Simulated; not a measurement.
**InGaAs2 under changes of volume**

One of the cells (26.717 Å³/atom); the others are scaled copies at fixed shape and fractional positions:

```
In As Ga
1.0
     2.11442    1.22076    6.90051
    -2.11442    1.22076    6.90051
     0.00000   -2.44152    6.90051
In As Ga
1 2 1
Direct
  0.62486 0.62486 0.62486
  0.49560 0.49560 0.49560
  0.00475 0.00475 0.00475
  0.12479 0.12479 0.12479
```

The cell comes from a database or a generator and needn't be the stable form of this composition.

```yaml
Program: an electronic-structure code
Functional: PBEsol
Potentials_or_basis: built-in PAW
Cutoff: "420 eV (not typed: the program's choice for these potentials)"
k_mesh: 7 × 7 × 7
Occupations: fermi-dirac, width 0.05 eV
Spin: no spin polarisation
```

```tsv
volume (Å³/atom)	energy over the lowest point (meV/atom)	pressure (GPa)	largest force (eV/Å)
25.114	?	?	?
25.649	0.00	-0.5	0.072
26.183	3.59	-1.6	0.053
26.717	10.82	-2.7	0.036
27.252	21.28	-3.6	0.020
27.786	34.60	-4.4	0.036
28.320	50.44	-5.1	0.052
```

Q: What does the run at 25.114 Å³/atom give?

A: Energy over the lowest point 0.52 meV/atom; pressure 0.8 GPa; largest force 0.098 eV/Å.

Worked out: A Birch-Murnaghan fit of order 3 (a polynomial in V^(-2/3)) to the other rows has its minimum at 25.44 Å³/atom, just outside them, with B0 = V·E''(V) = 61 GPa and B' = 4.7 at fixed shape and positions, which overstates the stiffness. It gives 0.51 meV/atom at 25.114 Å³/atom, against the run's 0.52, and -dE/dV = 0.8 GPa, against 0.8.

Energies are extrapolated to zero smearing.

Caveats: the PAW data sets come from PBE, with cores solved anew for the run's functional, which leaves a small shift of forces and pressure.

Cost: 7 timed runs behind this (PBEsol single point; inputs of 4 atoms) needed 8 to 13 s of wall time each (median 9 s), on one thread of Intel Xeon at 2.3 GHz. Launch command: `dft run input.yaml --threads 1 --pin off --max-ram 3584MiB --backend cpu --events-out ev --progress --plain --runs-dir out`. The hosts were shared, and the program was a development build.
